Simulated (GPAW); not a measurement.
A calculation with GPAW 26.7.0 of CaCd (ASE script, structure typed inline):

run.py

```python
from ase import Atoms
from ase.dft.bandgap import bandgap
from ase.io import write
from ase.units import GPa
from gpaw import GPAW, PW

atoms = Atoms(['Cd', 'Ca'],
              cell=[[3.80926031, 0.0, 0.0],
                    [0.0, 3.80926031, 0.0],
                    [0.0, 0.0, 3.80926031]],
              scaled_positions=[[0.5, 0.5, 0.5],
                                [0.0, 0.0, 0.0]],
              pbc=True)

calc = GPAW(mode=PW(600),
            xc='PBE',
            kpts={'size': (7, 7, 7), 'gamma': True},
            occupations={'name': 'fermi-dirac', 'width': 0.05},
            nbands=20,
            convergence={'density': 1e-05, 'energy': 1e-05},
            maxiter=150,
            txt='gpaw.txt')
atoms.calc = calc
energy = atoms.get_potential_energy()
forces = atoms.get_forces()
stress = atoms.get_stress()
calc.write('gs.gpw')
write('result.traj', atoms)
print(f'Energy: {energy:.6f} eV')
print('Forces (eV/A):')
print(forces.round(4))
print('Stress (GPa):', (stress / GPa).round(3))
print('Fermi level:', round(calc.get_fermi_level(), 4), 'eV')
print(f'Gap: {bandgap(calc)[0]:.4f} eV, direct: {bandgap(calc, direct=True)[0]:.4f} eV')
```

Potentials or basis: GPAW PAW data sets (gpaw-data 1.2.1), pw.

Command:

```sh
$ OMP_NUM_THREADS=1 python run.py
```

The cell comes from a database or a generator and needn't be the stable form of this composition.

**Question.** Write the same calculation in another form: cli, structure from a POSCAR.

**Answer.** As run:

Contents of POSCAR:

```
CaCd
1.0
    3.8092603100      0.0000000000      0.0000000000
    0.0000000000      3.8092603100      0.0000000000
    0.0000000000      0.0000000000      3.8092603100
Cd Ca
1 1
Direct
    0.5000000000      0.5000000000      0.5000000000
    0.0000000000      0.0000000000      0.0000000000
```

Potentials or basis: GPAW PAW data sets (gpaw-data 1.2.1), pw.

Run with:

```sh
$ OMP_NUM_THREADS=1 gpaw run POSCAR -p 'mode=PW(600),xc=PBE,kpts={size:(7,7,7),gamma:True},occupations={name:fermi-dirac,width:0.05},nbands=20,convergence={density:1e-05,energy:1e-05},maxiter=150,txt=gpaw.txt' --properties efs -w gs.gpw
```

Both were run:

|  | ASE script, structure typed inline | cli, structure from a POSCAR |
| --- | --- | --- |
| Pressure | 1.0 GPa | 1.0 GPa |
| Band gap on the k mesh | none (metal or under the smearing width) | none (metal or under the smearing width) |

Keys that steer only the numerical path or the files written may differ.

Timing: two timed runs behind this (PBE single point; inputs of 2 atoms) took 11 s of wall time each, on one thread of Arm Neoverse V2. The hosts were shared with other jobs, which can slow a run.
